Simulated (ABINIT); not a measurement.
Input of an ABINIT 10.8.3 (patched build) run:

run.abi

```
# Pseudopotentials
pp_dirpath "./"
pseudos "Se_ONCV_PBE-1.2.upf, Mg_ONCV_PBE-1.2.upf"

# Structure
acell 3*1.0
rprim
     0.0000000000     5.1504485527     5.1504485527
     5.1504485527     0.0000000000     5.1504485527
     5.1504485527     5.1504485527     0.0000000000
ntypat 2
znucl 34 12
natom 2
typat 1 2
xred
     0.5000000000     0.5000000000     0.5000000000
     0.0000000000     0.0000000000     0.0000000000

# Plane-wave basis
ecut 32.0

# k points
kptopt 1
ngkpt 6 6 6
nshiftk 1
shiftk 0.0 0.0 0.0

# Exchange and correlation
ixc 41

# Bands and occupations
nband 10
occopt 1

# SCF cycle
nstep 60
diemac 6.0
toldfe 1.0e-7

# Output
iomode 3
prtwf 0
prtden 0
prteig 0
prtebands 0
enunit 1
```

Potentials or basis: SG15 NC PBE v1.2.

The run is started by

```sh
$ mpirun --bind-to none -np 8 abinit run.abi > log 2>&1
```

**Question.** What does it give for the pressure?

**Answer.** 0.7 GPa.

**Question.** What does it give for the band gap on the k mesh?

**Answer.** 3.30 eV, indirect (least direct gap 4.19 eV).

Caveat: the potentials were made for another functional, which shifts forces and pressure. A k mesh can miss the band edges.

Run time: a run of the PBE0 single point behind this (2 atoms in its input) took 21 min of wall time on 8 MPI ranks of Arm Neoverse V2. The host was shared with other jobs.
